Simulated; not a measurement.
Deforming SnSb

```yaml
crystal:
  lattice:
    - [0.00000, 3.06500, 3.06500]
    - [3.06500, 0.00000, 3.06500]
    - [3.06500, 3.06500, 0.00000]
  atoms:
    - { symbol: Sn, position: [0.00000, 0.00000, 0.00000] }
    - { symbol: Sb, position: [0.50000, 0.50000, 0.50000] }
```

Atom numbers follow the list: Sn1, Sb2.

Conventional cell: a = 6.130 Å, b = 6.130 Å, c = 6.130 Å, α = 90.00°, β = 90.00°, γ = 90.00°. Sn (atom 1) is surrounded by 6 Sb at 3.06 Å. Sb (atom 2) is surrounded by 6 Sn at 3.06 Å.

The cell is COD entry 9008724, as deposited and not checked against the literature; nothing was relaxed.

No spin–orbit coupling, which matters for the heavy atoms here.

Computed with an electronic-structure code, DFT, PBE, all-electron LAPW, scalar-relativistic.

Numerical set-up: a Γ-centred 9×9×9 k mesh, Fermi–Dirac smearing of 0.03 eV, basis error target 1 meV/atom, no spin polarisation.

The unchanged cell is at 1.64 GPa, so energy changes include a term −P ΔV where the volume moves.

In a metal, stresses and small energies carry noise from the k mesh.

x, y and z are the Cartesian axes of the cell as listed; fractional coordinates follow a strain, and an engineering shear is twice the off-diagonal strain component.

Q: One change gave: energy change +4 meV/atom; stress change (xx, yy, zz, yz, xz, xy) 0.05, 0.05, 0.05, 0.31, 0.31, 0.31 GPa, compression positive. Which change was it?
A. xy engineering shear strain of -1.5 %
B. atom 1 (Sn) moved by (0.0800, 0.0000, 0.0000) Å
C. equal xy, yz and zx engineering shear strains of -4 %

A: C. For xy engineering shear strain of -1.5 %: energy change under 1 meV/atom; stress change (xx, yy, zz, yz, xz, xy) -0.01, -0.01, 0.00, 0.00, 0.00, 0.06 GPa, compression positive. For atom 1 (Sn) moved by (0.0800, 0.0000, 0.0000) Å: energy change +2 meV/atom; stress change (xx, yy, zz, yz, xz, xy) 0.52, -0.10, -0.10, 0.00, 0.00, 0.00 GPa, compression positive; change of the force on Sn1 (-0.127, 0.000, 0.000) eV/Å.

Q: What force constant does this one finite step give for Sn1 along its displacement (all its periodic images move with it)?

A: k = −ΔF·u/|u|² = 1.59 eV/Å², so the force pulls the atom back.

Time and hardware: 4 timed runs behind this (inputs of 2 atoms) took 20 to 38 s of wall time each, on one thread of Arm Neoverse V1 (where recorded). Launch command: `dft run input.yaml --threads 1 --pin off --max-ram 2048MiB --backend cpu --events-out ev --progress --plain --runs-dir out`. Some hosts were shared, so the times are rough. The program was a development build.
